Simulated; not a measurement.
# Sb (P2_1/m): further runs, part 2 of 3

## Step 3: Phonons, PBEsol

input.yaml reads:

```yaml
crystal:
  lattice:
    - [3.122402, 0.0, 0.0]
    - [0.0, 4.347518, 0.0]
    - [-0.038915, 0.0, 4.405852]
  atoms:
    - { symbol: Sb, position: [0.011389, 0.25, 0.241166] }
    - { symbol: Sb, position: [0.988611, 0.75, 0.758834] }
hamiltonian:
  xc: pbesol
  pseudopotentials: { kind: paw }
kpoints:
  mp_grid: { grid: [8, 6, 6] }
scf:
  occupations: { method: fermi_dirac, width: 0.05 }
phonons:
  method: dfpt
  qmesh: [2, 2, 2]
  temperatures: { t_max: 1000, t_step: 100 }
  qpath:
    path:
      - [[0.0, 0.0, 0.0], [0.0, 0.0, 0.5], [-0.496909211, 0.0, 0.5061930597], [-0.5, 0.0, 0.5], [-0.5, 0.5, 0.5], [-0.503090789, 0.5, 0.4938069403], [-0.5, 0.5, 0.0], [-0.5, 0.0, 0.0], [-0.503090789, 0.0, 0.4938069403]]
      - [[-0.496909211, 0.5, 0.5061930597], [0.0, 0.5, 0.5], [0.0, 0.5, 0.0]]
      - [[0.0, 0.0, 0.5], [0.0, 0.5, 0.5]]
    npoints: 8
```

Potentials or basis: built-in PAW.

Run with:

```bash
$ dft run input.yaml --threads 2 --pin off --max-ram 5632MiB --backend cpu --events-out ev --progress --plain --runs-dir out
```

The log of the run:

```text
Warning: RAYON_NUM_THREADS=2 ignored (pool sized by the plan → 2); use --threads N
Engine: dft, aarch64-unknown-linux-gnu
Pseudopotentials: kind: paw
Pseudopotential: Sb, paw, valence charge 15, recommended cutoff 420 eV (normal), Sb.paw
Functional definition: PBEsol
  exchange = pbesol_x
  correlation = pbesol_c
Crystal: 2 atoms, lattice volume = 59.808 Å³
Basis set: ecut = 420 eV, 1169 PW (Γ), exchange–correlation on 48×60×60 points (8 copies of the dense FFT grid, shifted against one another)
Bands: 19, of which v1, the nominal top of the filled ones, is band 15 counted from 1 (14 counted from 0)
Symmetry: 4 space group operations
k-points: 104 of 288
Non-local potential: Sb, projectors of the file, l = 0: 2, l = 1: 2, l = 2: 2, l = 3: 2
PAW form: soft (Blöchl's): semilocal exchange-correlation on the pseudo side does not see the compensation charge
PAW frozen core: Sb, regenerated for the run's functional, and the local potential with it (the file was generated under x = pbe(κ = 0.804, μ = 0.2195149727645171), c = pbe(β = 0.06672455060314922))
PAW one-centre angular grid: Sb, 590 points (default); XC on 64 Gauss nodes
Initial density: superposition of atomic densities (neutral atoms: chi_scale 0, normalization atom), corrected by the library's trained network
Initial wavefunctions: pseudopotential atomic-orbital guess
Functional: x = pbesol(κ = 0.804, μ = 0.12345679012345678), c = pbesol(β = 0.046)
SCF iter   1: F=—  HF=-12816.080412 eV  |F-HF|=—  |Δ(HF+E_count)|=         —  Δρ=2.28e-3  dr2=2.50e-3  ethr=1.77e-3  ⟨swp⟩=6.5  Hψ=10399  notcnv=0
preconditioner: auto → Kerker (q_TF=auto, 2.432 Å⁻¹)  [metal: Δε(μ)=0.047 eV  Ē_g=8.670 eV  σ=0.050 eV  W_gap=0.23  n_scr=10 (ndim 8)  ℏωp=15.2 eV  f_vac=0.002  D(μ)=1.23/eV (n_scr^D=4)]
SCF iter   2: F=—  HF=-12816.077922 eV  |F-HF|=—  |Δ(HF+E_count)|=   2.49e-3  Δρ=1.63e-3  dr2=1.32e-3  ethr=8.32e-6  ⟨swp⟩=2.7  Hψ=4427  notcnv=0  defer=1
SCF iter   3: F=—  HF=-12816.077706 eV  |F-HF|=—  |Δ(HF+E_count)|=   2.17e-4  Δρ=1.12e-3  dr2=3.63e-4  ethr=4.40e-6  ⟨swp⟩=2.0  Hψ=3527  notcnv=0  defer=1
SCF iter   4: F=—  HF=-12816.077444 eV  |F-HF|=—  |Δ(HF+E_count)|=   2.62e-4  Δρ=4.04e-4  dr2=5.29e-5  ethr=1.21e-6  ⟨swp⟩=2.0  Hψ=3406  notcnv=0  defer=1
SCF iter   5: F=—  HF=-12816.077421 eV  |F-HF|=—  |Δ(HF+E_count)|=   2.22e-5  Δρ=1.43e-4  dr2=6.94e-6  ethr=1.76e-7  ⟨swp⟩=2.4  Hψ=3231  notcnv=0  defer=1
SCF iter   6: F=—  HF=-12816.077421 eV  |F-HF|=—  |Δ(HF+E_count)|=   7.55e-7  Δρ=1.18e-5  dr2=9.04e-8  ethr=2.31e-8  ⟨swp⟩=2.0  Hψ=3479  notcnv=0  defer=1
SCF iter   7: F=—  HF=-12816.077420 eV  |F-HF|=—  |Δ(HF+E_count)|=   1.09e-6  Δρ=1.20e-5  dr2=5.00e-8  ethr=3.01e-10  ⟨swp⟩=2.1  Hψ=2297  notcnv=0  defer=1
SCF iter   8: F=—  HF=-12816.077420 eV  |F-HF|=—  |Δ(HF+E_count)|=   2.50e-8  Δρ=3.98e-6  dr2=5.66e-9  ethr=1.67e-10  ⟨swp⟩=2.2  Hψ=3266  notcnv=0  defer=1
SCF iter   9: F=—  HF=-12816.077420 eV  |F-HF|=—  |Δ(HF+E_count)|=   3.04e-9  Δρ=1.62e-6  dr2=9.13e-10  ethr=1.89e-11  ⟨swp⟩=2.0  Hψ=3283  notcnv=0  defer=1
SCF iter  10: F=-12816.077420 eV  HF=-12816.077420 eV  |F-HF|=1.82e-12  |Δ(HF+E_count)|=  5.82e-10  Δρ=3.98e-8  dr2=9.54e-13  ethr=1.00e-12  ⟨swp⟩=5.7  Hψ=11003  notcnv=0
SCF 1 converged in 10 iterations: F = -12816.077420 eV  dr2 = 9.54e-13
NSCF: frozen V_eff on 104 k-points
WARN: eigensolver did not converge in 12 slots of this pass, the one above among them; of largest residual over every band (k=43): 1 band(s) unlocked (lowest unlocked band 18, counted from 0; max residual 4.61e-4 eV among the unlocked bands, 4.61e-4 eV over every band); of lowest unlocked band (k=3): band 18
NSCF: frozen V_eff on 104 k-points
DFPT response loops at q = (0, 0, 0) (fractional): preconditioner auto → Kerker (q_TF=auto, 2.432 Å⁻¹) (partly filled bands, converged f_vac=0.000); β = 1.00, the filter's whole step (`scf.mixing.beta` (0.50) is not read by the response loops under this deck's `scf.mixing.preconditioner`; to damp them name `kerker` or `kerker_dos`, under which they read `scf.mixing.beta`, and type it under 1.00, their step now; both keys bind the ground state too); Broyden in place of MSR1
NSCF: frozen V_eff on 208 k-points
DFPT response loops at q = (0, 0, -0.5) (fractional): mixed as the last ones told, above
NSCF: frozen V_eff on 208 k-points
DFPT response loops at q = (0, -0.5, 0) (fractional): mixed as the last ones told, above
NSCF: frozen V_eff on 208 k-points
DFPT response loops at q = (0, -0.5, -0.5) (fractional): mixed as the last ones told, above
NSCF: frozen V_eff on 208 k-points
DFPT response loops at q = (-0.5, 0, 0) (fractional): mixed as the last ones told, above
NSCF: frozen V_eff on 208 k-points
DFPT response loops at q = (-0.5, 0, -0.5) (fractional): mixed as the last ones told, above
NSCF: frozen V_eff on 208 k-points
DFPT response loops at q = (-0.5, -0.5, 0) (fractional): mixed as the last ones told, above
NSCF: frozen V_eff on 208 k-points
DFPT response loops at q = (-0.5, -0.5, -0.5) (fractional): mixed as the last ones told, above
SCF converged after 10 iterations
Free energy (F): -12816.077420 eV
Harris-Foulkes:  -12816.077420 eV  (|F-HF|=1.82e-12)
Internal energy: -12816.066871 eV  (E = F + TS)
E sigma→0 (E₀):  -12816.072145 eV
Entropy (-TS):   -0.010548 eV (-5.274 meV/atom)
Fermi energy:    9.846682 eV
--- Per-component energies (eV) ---
  E_band       = -337.945007
  E_kinetic    = 413.914160
  E_local      = -3149.143865  (includes V_loc(G=0)·N_el)
  E_nonlocal   = 727.808061
  E_hartree    = 1424.859012
  E_xc         = -274.723890
  E_vxc        = -192.906375  (∫ρ·V_xc dr)
  E_paw        = -8998.858907  (= ΣΔE_a)
  E_vpaw       = -987.335025  (= ΣTr[D̂ρ^β])
  E_aug_tail   = -0.000004  (compensation charges beyond the density's cutoff)
  E_ewald      = -2960.585153
  E_core_change = 0.663714  (= ΣΔE_core)
  E_smearing   = -0.010548  (= −TS)
  E_closure    = -0.000000  (closes the sum)
  Σ components = -12816.077420   (vs F -12816.077420, Δ=0.00e0)
--- Band table (eV; the first three rows and the last of 104) ---
  k-point 0: bands = ["-19.3387", "-19.3148", "-19.2586", "-19.2273", "-19.1888", "-19.1865", "-19.1545", "-19.1466", "-19.1449", "-19.0824", "-2.6108", "2.4621", "6.2087", "6.3422", "11.8618", "12.8756", "13.0938", "13.2206", "16.5980"]
  k-point 1: bands = ["-19.3227", "-19.3089", "-19.2513", "-19.2327", "-19.1862", "-19.1839", "-19.1605", "-19.1495", "-19.1476", "-19.0995", "-2.4115", "1.7557", "6.5881", "6.7327", "11.9267", "12.0238", "12.8338", "13.0724", "16.4480"]
  k-point 2: bands = ["-19.2933", "-19.2796", "-19.2475", "-19.2321", "-19.1792", "-19.1771", "-19.1770", "-19.1571", "-19.1557", "-19.1440", "-1.8243", "0.4351", "7.3109", "7.7376", "10.1266", "10.4503", "13.6367", "14.9079", "15.5997"]
  k-point 103: bands = ["-19.2503", "-19.2503", "-19.2447", "-19.2447", "-19.1967", "-19.1967", "-19.1827", "-19.1827", "-19.0762", "-19.0762", "2.3161", "2.3161", "6.1950", "6.1950", "6.3299", "6.3299", "11.9114", "11.9114", "17.1280"]
--- Phonons (Γ-DFPT): 3 representative perturbations + reference (Σ response iterations 9) ---
  ASR residual: 3.799e-5 → 0.000e0 eV/Å²; symmetrization residual: 8.498e-6 eV/Å²
  ASR residual per site (eV/Å²): 3.80e-5 3.80e-5
  Γ frequencies (cm⁻¹): -45.67 0.00 0.00 0.00 30.59 42.37
--- Phonons (arbitrary-q DFPT): 8 irreducible q on the 2×2×2 mesh ---
  q = [0.0000, 0.0000, 0.0000] (star 1, of the zone-centre solve; hermiticity 3.64e-5, symmetrization 1.98e-12): -45.67 0.00 0.00 0.00 30.59 42.37
  q = [0.0000, 0.0000, -0.5000] (star 1, 3 solved perturbations on 104 of 288 k-point pairs; hermiticity 2.32e-6, symmetrization 1.68e-13): 39.87 45.55 76.77 98.22 100.65 122.37
  q = [0.0000, -0.5000, 0.0000] (star 1, 3 solved perturbations on 104 of 288 k-point pairs; hermiticity 3.23e-6, symmetrization 8.56e-14): 42.80 42.80 82.09 82.09 117.14 117.14
  q = [0.0000, -0.5000, -0.5000] (star 1, 3 solved perturbations on 104 of 288 k-point pairs; hermiticity 1.11e-5, symmetrization 1.11e-12): 33.98 33.98 35.10 35.10 67.47 67.47
  q = [-0.5000, 0.0000, 0.0000] (star 1, 3 solved perturbations on 104 of 288 k-point pairs; hermiticity 6.46e-6, symmetrization 9.25e-14): -133.83 -129.43 -122.84 35.95 36.27 46.40
  q = [-0.5000, 0.0000, -0.5000] (star 1, 3 solved perturbations on 104 of 288 k-point pairs; hermiticity 4.52e-6, symmetrization 1.56e-13): 5.01 61.21 88.90 101.24 108.77 122.75
  q = [-0.5000, -0.5000, 0.0000] (star 1, 3 solved perturbations on 104 of 288 k-point pairs; hermiticity 4.01e-6, symmetrization 3.41e-13): 35.60 35.60 93.11 93.11 116.81 116.81
  q = [-0.5000, -0.5000, -0.5000] (star 1, 3 solved perturbations on 104 of 288 k-point pairs; hermiticity 1.15e-5, symmetrization 5.44e-13): 41.89 41.89 61.81 61.81 77.49 77.49
  sum rule: each row above includes the acoustic sum rule's correction from the zone centre's row sums; it moved no ω² by more than (0.29 cm⁻¹)²
  mesh force constants: q→R imaginary residual 0.00e0; ASR residual 3.799e-5 → 0.000e0 eV/Å²; symmetrization residual 0.000e0 eV/Å²
  interpolated dispersion: 91 rows × 6 modes
  density of states and harmonic sums: on the 20×14×14 q-mesh, interpolated from the force constants of a 2×2×2 supercell (no non-analytic term)
  largest difference from the sums on the solved wave vectors: F 7.32e-2 eV, S 8.61e-5 and C_V 1.29e-5 eV/K
  zero-point energy: 0.021505 eV/cell   skipped modes (ω ≤ 0): 1141, of them read as no rigid motion or as one in doubt: 1138 (1.024e0 modes/cell left out, lowest -133.83 cm⁻¹)   left out of the sums: 1.71e-1 of the cell's modes: C_V's classical limit lies that fraction below 3 k_B per atom; for a crystal, a wire or a layer, F and S can be off by more, and a phonons.interpolated_qmesh denser along its periods is the remedy for the sampling
```

It took 2.3 min on 2 threads of Arm Neoverse V1, shared host; peak memory 0.65 GiB.

What came out:

| Property | Result |
| --- | --- |
| Free energy | -12816.0774 eV |
| Band gap on the k mesh | none (metal or under the smearing width) |
| Highest phonon frequency | 123 cm⁻¹ |
| Most unstable mode | 134i cm⁻¹ |

Levels at points of the mesh, in eV from the Fermi level:
| k point | band 12 | band 13 | band 14 | band 15 | band 16 | band 17 | band 18 | band 19 |
| --- | --- | --- | --- | --- | --- | --- | --- | --- |
| (0.00, 0.00, 0.00) | -7.38 | -3.64 | -3.50 | 2.02 | 3.03 | 3.25 | 3.37 | 6.75 |
| (0.00, 0.00, -0.50) | -10.48 | -1.58 | -1.07 | -0.96 | -0.81 | 4.50 | 4.88 | 7.83 |
| (0.00, -0.50, 0.00) | -10.66 | -1.49 | -1.49 | -0.93 | -0.93 | 4.72 | 4.72 | 8.21 |
| (0.00, -0.50, -0.50) | -9.99 | -5.64 | -5.64 | 5.05 | 5.05 | 5.30 | 5.30 | 9.40 |
| (-0.50, 0.00, 0.00) | -5.63 | -4.63 | -1.79 | -1.65 | -1.55 | 4.50 | 4.80 | 4.81 |
| (-0.50, 0.00, -0.50) | -8.09 | -4.13 | -3.83 | 0.31 | 0.89 | 1.44 | 1.53 | 5.46 |
| (-0.50, -0.50, 0.00) | -8.28 | -3.95 | -3.95 | 0.45 | 0.45 | 1.42 | 1.42 | 5.50 |
| (-0.50, -0.50, -0.50) | -7.53 | -3.65 | -3.65 | -3.52 | -3.52 | 2.06 | 2.06 | 7.28 |

Phonon frequencies in cm⁻¹ (negative: imaginary):
```csv
q point,frequencies
"(0.000, 0.000, 0.000)",-46 0 0 0 31 42
"(0.000, 0.000, -0.500)",40 46 77 98 101 122
"(0.000, -0.500, 0.000)",43 43 82 82 117 117
"(0.000, -0.500, -0.500)",34 34 35 35 67 67
"(-0.500, 0.000, 0.000)",-134 -129 -123 36 36 46
"(-0.500, 0.000, -0.500)",5 61 89 101 109 123
"(-0.500, -0.500, 0.000)",36 36 93 93 117 117
"(-0.500, -0.500, -0.500)",42 42 62 62 77 77
```

Caveat: some modes are imaginary; the q mesh is small, so phonon branches between its points and thermal values are rough; the PAW data sets come from PBE, with cores solved anew for the run's functional, which leaves a small shift of forces and pressure; some levels weren't fully converged. Spin-orbit coupling is left out, which matters for the levels of Sb.

(Part 2 of 3 ends here.)
